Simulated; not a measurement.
Take a crystal in which Br has been replaced by I on all its sites, with the cell rescaled by a rough guess (in some cases also distorted within its space group) and nothing relaxed:

```
Ag I
1.0
     0.00000    3.05765    3.05765
     3.05765    0.00000    3.05765
     3.05765    3.05765    0.00000
Ag I
1 1
Direct
  0.50000 0.50000 0.50000
  0.00000 0.00000 0.00000
```

The calculation used an electronic-structure code, DFT PBEsol, scalar-relativistic, plane waves, PAW.

Plane waves to 420 eV, a k mesh through Γ of 10×10×10 on the computed 2-atom cell and Gaussian smearing (0.02 eV); no spin polarisation.

(1) What pressure does the cell carry?

(2) Is it a metal on this mesh?

(3) What is its energy against the elements in their standard states?

Spin-orbit coupling is left out, which matters for the bands of heavy elements.

Answers

(1) The pressure is -2.5 GPa (positive in compression), so the cell would contract.

(2) No: the gap is 0.56 eV, the least direct gap 2.22 eV.

(3) -0.126 eV/atom at this unrelaxed geometry, with the elements in the same functional.

This rock-salt form isn't the usual stable structure of the compound.

Run times: 3 timed runs behind this took 1.3 to 9 s of wall time each, on 1 to 4 threads (processor not recorded). Among them: PBEsol single point, 9 s on one thread. Launch command of the longest: `dft run input.yaml --threads 1 --pin off --max-ram 1331MiB --backend cpu --events-out ev --progress --plain --runs-dir out`. The program was a development build.
